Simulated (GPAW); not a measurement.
Runs of GPAW 26.7.0 on Cu3Pt. Symmetry: Pm-3m, No. 221, cubic system. The conventional cell has a = 3.710 Å, b = 3.710 Å, c = 3.710 Å, α = 90.00°, β = 90.00°, γ = 90.00°. Pt (site symmetry m-3m) has 12 Cu at 2.62 Å as nearest neighbours. Around Cu (site symmetry 4/mmm) lie 4 Pt at 2.62 Å and 8 Cu at 2.62 Å. 

```tsv
task	level	potentials or basis	cell	optimizer	fmax	max steps	convergence	band path	gap on the mesh (eV)	pressure (GPa)	relaxed volume (Å³/atom)
relaxation of cell and atoms	PBEsol+D3(BJ)	PAW data sets generated in the run's folder for this functional, pw	relaxed	BFGS	0.02 eV/Å	60	density=1e-05 forces=0.0001	-	none	-0.1	(b)
band structure	LDA	the program's PAW data sets (release 1.2.1) made for this functional, pw	as given	-	-	-	-	GXMGRX,MR	-	-11.2	-
relaxation of cell and atoms	PBEsol	PAW data sets generated in the run's folder for this functional, pw	relaxed	BFGS	0.02 eV/Å	60	density=1e-05 forces=0.0001	-	none	0.2	12.43
relaxation of cell and atoms	PBEsol+D3(BJ)+ATM	PAW data sets generated in the run's folder for this functional, pw	relaxed	BFGS	0.02 eV/Å	60	density=1e-05 forces=0.0001	-	none	-0.1	12.12
relaxation of cell and atoms	PBEsol+D4	PAW data sets generated in the run's folder for this functional, pw	relaxed	BFGS	0.02 eV/Å	60	density=1e-05 forces=0.0001	-	none	0.0	12.19
relaxation of cell and atoms	PBEsol+D3	PAW data sets generated in the run's folder for this functional, pw	relaxed	BFGS	0.02 eV/Å	60	density=1e-05 forces=0.0001	-	none	-0.1	12.02
band structure	PBEsol	PAW data sets generated in the run's folder for this functional, pw	as given	-	-	-	-	GXMGRX,MR	-	(a)	-
```

Alike in all rows: no spin polarisation; k mesh 7 × 7 × 7; cutoff (eV) 600; smearing fermi-dirac 0.05 eV.

Fill in the values left out.

(a) -4.6; (b) 11.98.

Caveats: the real-space grid changes only in steps as the cell moves (some runs); pairwise dispersion overbinds metals, which lowers pressure and volume (some runs).

A k mesh can miss the band edges, and the runs leave out spin-orbit coupling on Pt.

A gap of «none» marks a metal or a gap under the smearing width.

Not every run made on this cell is shown here.

Cost: 7 timed runs behind this (inputs of 4 atoms) took 69 s to 2.9 min of wall time each (median 2.4 min), on one thread of AMD EPYC 7R43 (Zen 3) or Intel Xeon Platinum 8488C (Sapphire Rapids). Among them: LDA band structure, 69 s; PBEsol band structure, 69 s; PBEsol+D3 cell relaxation, 2.1 min; PBEsol cell relaxation, 2.4 min; PBEsol+D4 cell relaxation, 2.4 min; PBEsol+D3(BJ) cell relaxation, 2.6 min. The times give a sense of scale, and aren't a controlled comparison. The hosts were shared with other jobs, which can slow a run.
